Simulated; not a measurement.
**Calculated with an electronic-structure code: Sr$_{3}$V$_{2}$O$_{7}$, relaxation**

Launch command:

```bash
dft run input.yaml --threads 2 --pin off --max-ram 3584MiB --backend cpu --events-out ev --progress --plain --runs-dir out
```

input.yaml:

```yaml
crystal:
  lattice:
    - [0.0, 3.85558, 0.0]
    - [3.85558, 0.0, 0.0]
    - [1.92779, 1.92779, -10.174755]
  atoms:
    - { symbol: Sr, position: [0.5, 0.5, 0.0] }
    - { symbol: Sr, position: [0.31578, 0.31578, 0.36844] }
    - { symbol: Sr, position: [0.68422, 0.68422, 0.63156] }
    - { symbol: V, position: [0.0963, 0.0963, 0.8074] }
    - { symbol: V, position: [0.9037, 0.9037, 0.1926] }
    - { symbol: O, position: [0.0, 0.0, 0.0] }
    - { symbol: O, position: [0.1932, 0.1932, 0.6136] }
    - { symbol: O, position: [0.8068, 0.8068, 0.3864] }
    - { symbol: O, position: [0.5949, 0.0949, 0.8102] }
    - { symbol: O, position: [0.0949, 0.5949, 0.8102] }
    - { symbol: O, position: [0.4051, 0.9051, 0.1898] }
    - { symbol: O, position: [0.9051, 0.4051, 0.1898] }
  symmetry: { tolerance: 0.0003 }
kpoints:
  mp_grid: { grid: [5, 5, 5], shift: [0, 0, 0] }
magnetization:
  spin_polarized: false
scf:
  occupations: { method: fermi_dirac }
  lower_state_search: "off"
hamiltonian:
  pseudopotentials: { kind: paw }
  xc: pbe
basis:
  ecutwfc: 420
  fft_grid_basis: typed
relax:
  max_steps: 60
  f_tol: 0.03
output:
  forces: true
  stress: true
  eigenvalues: true
  populations: true
  elf: true
  write_potential: true
  volumetric_format: npy
  dos:
    e_range: [-12, 8]
    de: 0.05
    projected: { site_lists: { O: [O], Sr: [Sr], V: [V] } }
  write_density: true
  bader: false
checkpoint:
  read: saved_state
```

Origin of the cell: a database entry, scaled a little.

The smearing width isn't typed, so it takes its default of 0.1 eV.

The saved state is a converged single point of the same cell.

Steps:

```
step  ΔF (meV/atom)  max force component (eV/Å)  SCF iterations  step was
   1            0.0                       0.467               5  accepted
   2           -1.0                       0.065               5  accepted
   3           -1.0                       0.104               7  accepted
   4           -1.1                       0.049               7  accepted
   5           -1.1                       0.029               5  accepted
```

The starting structure.

Space group I4/mmm (No. 139); the run's cell has a = 3.856 Å, b = 3.856 Å, c = 10.534 Å, α = 79.45°, β = 79.45°, γ = 90.00°. Shortest distances: O–V 1.93 Å, O–Sr 2.49 Å, O–O 2.73 Å, Sr–V 3.26 Å.

After:

Space group I4/mmm (No. 139); the run's cell has a = 3.856 Å, b = 3.856 Å, c = 10.534 Å, α = 79.45°, β = 79.45°, γ = 90.00°. Shortest distances: O–V 1.93 Å, O–Sr 2.52 Å, O–O 2.73 Å, Sr–V 3.27 Å.

```xyz
12
Lattice="0.0000 3.8556 0.0000 3.8556 0.0000 0.0000 1.9278 1.9278 -10.1748" Properties=species:S:1:pos:R:3 pbc="T T T"
Sr    1.9278    1.9278    0.0000
Sr    1.9278    1.9278   -3.7466
Sr    3.8556    3.8556   -6.4282
V     1.9278    1.9278   -8.2321
V     3.8556    3.8556   -1.9426
O     0.0000    0.0000    0.0000
O     1.9278    1.9278   -6.2625
O     3.8556    3.8556   -3.9123
O     1.9278    3.8556   -8.2384
O     3.8556    1.9278   -8.2384
O     3.8556    1.9278   -1.9363
O     1.9278    3.8556   -1.9363
```

```yaml
Free_energy_lowered_by: 1.1 meV/atom
Final_pressure: -0.38 GPa
Relaxation_steps_listed: 5
```

Caveats: no spin polarisation, so a magnetic state may lie lower; the SCF threshold is looser than advised for a stress; the k mesh is coarse if the cell is a metal; the relaxation held the start's symmetry, so the end may be a saddle point.

It ran for 36 s on 2 threads of Arm Neoverse V1, on a shared host, peak memory 0.53 GiB, from a saved density.
